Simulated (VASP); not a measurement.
Input of a VASP 6.6.1 run:

File INCAR:

```
SYSTEM = BaO2
PREC = Accurate ; ENCUT = 520
EDIFF = 1E-6 ; ISMEAR = 0
SIGMA = 0.02 ; LREAL = .False.
LASPH = .True. ; NELM = 100
ALGO = Fast ; ISIF = 2
LWAVE = .False. ; LCHARG = .True.
GGA = PS ; LELF = .True.
LVHAR = .True. ; NBANDS = 31
```

Contents of KPOINTS:

```
regular mesh
0
Gamma
  8 8 4
  0 0 0
```

File POSCAR:

```
BaO2
1.0
    3.7736795258      0.0000000000      0.0000000000
    0.0000000000      3.7736795258      0.0000000000
    0.0000000000      0.0000000000      6.7549721439
Ba O
2 4
Direct
    0.0000000000      0.0000000000      0.0000000000
    0.5000000000      0.5000000000      0.5000000000
    0.0000000000      0.0000000000      0.3912467520
    0.5000000000      0.5000000000      0.1087532480
    0.5000000000      0.5000000000      0.8912467520
    0.0000000000      0.0000000000      0.6087532480
```

Potentials or basis: VASP PAW PBE potentials, release 64 (Ba_sv, O).

Launch:

```sh
$ cat potpaw_PBE.64/Ba_sv/POTCAR potpaw_PBE.64/O/POTCAR > POTCAR
$ mpirun -np 1 vasp_std > vasp.out
```

**Question.** Estimate the pressure.

**Answer.** 2.5 GPa.

**Question.** Estimate the band gap on the k mesh.

**Answer.** 1.95 eV.

**Question.** Predict the largest force.

**Answer.** 0.254 eV/Å.

Stress tensor (GPa, compression positive):
```
2.13 0.00 0.00
0.00 2.13 0.00
0.00 0.00 3.11
```

Caveat: the PAW data sets were made with another functional, which shifts forces and pressure a little; spin-orbit coupling is left out, which moves the levels of the heavy elements. A k mesh can miss the band edges.

The PBEsol single point behind this (6 atoms in its input) took 65 s of wall time on one MPI rank of Intel Xeon 6975P-C (Granite Rapids). The host was shared with other jobs.
